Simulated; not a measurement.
KCuO, a database entry at a rescaled volume

```
CELL_PARAMETERS angstrom
-4.72011 4.72011 2.74625
4.72011 -4.72011 2.74625
4.72011 4.72011 -2.74625
ATOMIC_POSITIONS crystal
K 0.74840 0.93540 0.18700
K 0.06460 0.25160 0.81300
K 0.74840 0.56140 0.81300
K 0.43860 0.25160 0.18700
Cu 0.11030 0.61030 0.22060
Cu 0.38970 0.61030 0.50000
Cu 0.38970 0.88970 0.77940
Cu 0.11030 0.88970 0.50000
O 0.22580 0.00380 0.77800
O 0.99620 0.77420 0.22200
O 0.22580 0.44780 0.22200
O 0.55220 0.77420 0.77800
```

Single point with PBE, with U_eff = 4.12 eV on Cu d (all-electron-ortho-atomic projectors), collinear spin. Cutoff 420 eV, PAW datasets, 4×4×4 Γ-centred k mesh, fermi-dirac filling (width 0.1 eV).

The state carries no moments; the state need not be the lowest.

- Contacts: Cu–O at 1.86 Å: least valence density 0.81 e/Å³ and ELF 0.25 there. K–O at 2.64 Å: least valence density 0.15 e/Å³ and ELF 0.05 there, a closed-shell (ionic or weak) contact. Both are smooth PAW fields, read partly inside the augmentation spheres.
- Electronic structure: The gap is 1.61 eV, indirect or between spins (the least direct gap found is 1.70 eV).
- Stress: The pressure is 0.3 GPa (compression positive), so with the atoms held at these fractions the cell is close to zero pressure.
- Forces: The largest is on O9 (and as large on other atoms): 0.26 eV/Å, components (0.09, 0.00, 0.25). It makes 99° with the line to a nearest neighbour, Cu7 at 1.86 Å.
- Band edges: Within 0.7 eV of the edges, the states project mainly on O p (54 %) and Cu d (36 %) below the gap and on K s (52 %) and O p (14 %) above it.
- Charges: Bader charges in e: K +0.80, Cu +0.36, O -1.16. In the mean K gives up most and O takes most.

Origin: a database entry at a rescaled volume. Caveats: the input typed no starting moments.

Cost: the run behind this (12 atoms in its input) needed 62 s of wall time on 2 threads (processor not recorded). The program was a development build.
